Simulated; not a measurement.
## How TbSe converges under different mixers and occupations

System: TbSe, an experimental structure (space group Fm-3m); the cell holds 2 atoms. Source: COD entry 9008739; it may be a high-temperature, high-pressure or metastable form.

```
Tb Se
1.0
     0.00000    2.87050    2.87050
     2.87050    0.00000    2.87050
     2.87050    2.87050    0.00000
Tb Se
1 1
Direct
  0.00000 0.00000 0.00000
  0.50000 0.50000 0.50000
```

Site labels below count the atoms in this order, from 1.

Theory: development build ahead of 0.2.0, DFT, PBE, PAW, plane waves, scalar-relativistic.

* Plane-wave cutoff: 420 eV
* k-point mesh: 6×6×6 (Γ-centred)
* Occupations: Fermi–Dirac smearing, 0.05 eV
* Valence electrons: 35
* Spin: off

The starting density is a sum of atomic densities corrected by a trained network, so it is already close to self-consistency.

Spin–orbit coupling is left out, so orbital moments of the f shell are missing. A semilocal functional without U tends to delocalise d and f electrons. Spin is off, though the compound may be magnetic.

Command:
```sh
dft run input.yaml --threads 2 --pin off --max-ram 5120MiB --backend cpu --events-out ev --progress --plain --runs-dir out
```

Machine: 2 threads of Arm Neoverse V1, with other jobs on the host.

One run per row. The search for lower states is off throughout, and rows that name a mixer don't switch to direct minimisation unless they say so. “A, then B” is a new run with the settings A changed by B. Counts include iterations that the program adds to test a close or to solve more bands, and some failed runs stop two short of their limit.

```csv
settings,iteration limit,outcome,wall time (s),result against the default run
default SCF settings,default,converged in 10 iterations,1.2,reference
density-residual threshold 1e-4 eV,default,converged in 8 iterations,0.92,the same free energy
"one k-point (Gamma), no switch to direct minimisation",100,converged in 18 iterations,0.62,"free energy shifted by +5528 meV/atom, pressure 41.0 GPa against 3.8"
"Gaussian smearing, width 0.3 eV",100,converged in 8 iterations,0.95,"free energy shifted by -267 meV/atom, zero-width estimate shifted by -88.7 meV/atom, pressure 4.9 GPa against 3.8"
"linear mixing, β 0.9, no preconditioner",100,not converged after 100 iterations,97,cycles
"linear mixing, β 0.9, no preconditioner, then β lowered to 0.225",100,not converged after 100 iterations,14,cycles
"linear mixing, β 0.9, no preconditioner, then a switch to direct minimisation allowed after 20 iterations, with a limit of 100",100,converged in 29 iterations,30,the same free energy
"linear mixing, β 0.9, no preconditioner, then Kerker preconditioner added",100,not converged after 100 iterations,28,cycles
"linear mixing, β 0.9, no preconditioner, then mixing history raised to 8",100,converged in 10 iterations,0.96,the same free energy
misspelt key scf.mixing.betta,default,input refused,0.02,"YAML parse error: error: line 19 column 13: unknown field `betta`, expected one of algorithm, preconditioner, beta, beta_mag, beta_mag_transverse, tau, ndim, q_tf, eps_inf, rho_ref, vacuum_switching, restart, globalisation, [...]"
cutoff 30 eV,100,input refused,0.07,"inconsistent input (basis.ecutwfc, kpoints): the smallest per-k basis holds n_pw = 14 plane waves (k-point 3, counted from 0 among those solved) but the deck needs at least 19 band(s) per channel, [...]"
"Broyden, β 0.3, preconditioner Kerker",100,converged in 15 iterations,1.2,the same free energy
"linear mixing, β 0.3, no preconditioner",100,not converged after 100 iterations,16,cycles
"linear mixing, β 0.3, no preconditioner, then mixing history raised to 8",100,converged in 12 iterations,1,the same free energy
"linear mixing, β 0.3, no preconditioner, then Kerker preconditioner added",100,not converged after 100 iterations,10,cycles
"linear mixing, β 0.3, no preconditioner, then a switch to direct minimisation allowed after 20 iterations, with a limit of 100",100,converged in 28 iterations,12,the same free energy
"linear mixing, β 0.3, no preconditioner, then β lowered to 0.075",100,not converged after 100 iterations,3.4,slow
"Fermi–Dirac smearing, width 1.2 eV",100,converged in 9 iterations,1.1,"free energy shifted by -5880 meV/atom, zero-width estimate shifted by -2185 meV/atom, so these numbers say nothing of the material, pressure 11.0 GPa against 3.8"
"Fermi–Dirac smearing, width 0.8 eV",100,converged in 8 iterations,0.95,"free energy shifted by -3551 meV/atom, zero-width estimate shifted by -1472 meV/atom, so these numbers say nothing of the material, pressure 7.8 GPa against 3.8"
```

With the default settings (MSR1 mixing, preconditioner Kerker) the run converges, with no gap on the k-mesh. At the default threshold and band count the same state takes 10 iterations at best (“default SCF settings”) and 29 at worst (“linear mixing, β 0.9, no preconditioner, then a switch to direct minimisation allowed after 20 iterations, with a limit of 100”). 8 of 19 runs gave no result.
